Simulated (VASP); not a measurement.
Set up this calculation in VASP 6.6.1, as the native input.

```
Task                   : single point
Functional             : PBE
Potentials or basis    : VASP PAW PBE potentials, release 64 (Hg, S)
Cutoff                 : 520 eV
k mesh                 : 12 × 12 × 12
Occupations            : gaussian, width 0.1 eV
Spin                   : no spin polarisation
Dipole correction      : no
Further INCAR settings : ALGO = Fast; EDIFF = 1e-07; NBANDS = 16
```

The structure of HgS lies in POSCAR:

```
HgS
1.0
    0.0000000000      2.7907650000      2.7907650000
    2.7907650000      0.0000000000      2.7907650000
    2.7907650000      2.7907650000      0.0000000000
Hg S
1 1
Direct
    0.0027340174      0.0075642342     -0.0135840890
    0.5000000000      0.5000000000      0.5000000000
```

The cell comes from a database or a generator and needn't be the stable form of this composition.

The cell isn't the ideal one: one atom moved.

The input as run:

INCAR

```
ALGO = Fast
EDIFF = 1E-7
ENCUT = 520
GGA = PE
ISIF = 2
ISMEAR = 0
LASPH = T
LCHARG = T
LELF = T
LREAL = F
LVHAR = T
LWAVE = F
NBANDS = 16
NELM = 100
PREC = Accurate
SIGMA = 0.1
```

KPOINTS

```
k-points
0
Gamma
  12 12 12
```

Potentials or basis: VASP PAW PBE potentials, release 64 (Hg, S).

The run is started by

```sh
$ cat potpaw_PBE.64/Hg/POTCAR potpaw_PBE.64/S/POTCAR > POTCAR
$ mpirun -np 1 vasp_std > vasp.out
```

It gave:

```
Pressure               : -0.2 GPa
Largest force          : 0.065 eV/Å
Band gap on the k mesh : none (metal or under the smearing width)
```

Run time: 4.7 min on 1 thread of Intel(R) Xeon(R) 6975P-C (Granite Rapids), on a shared host, peak memory 0.65 GiB.
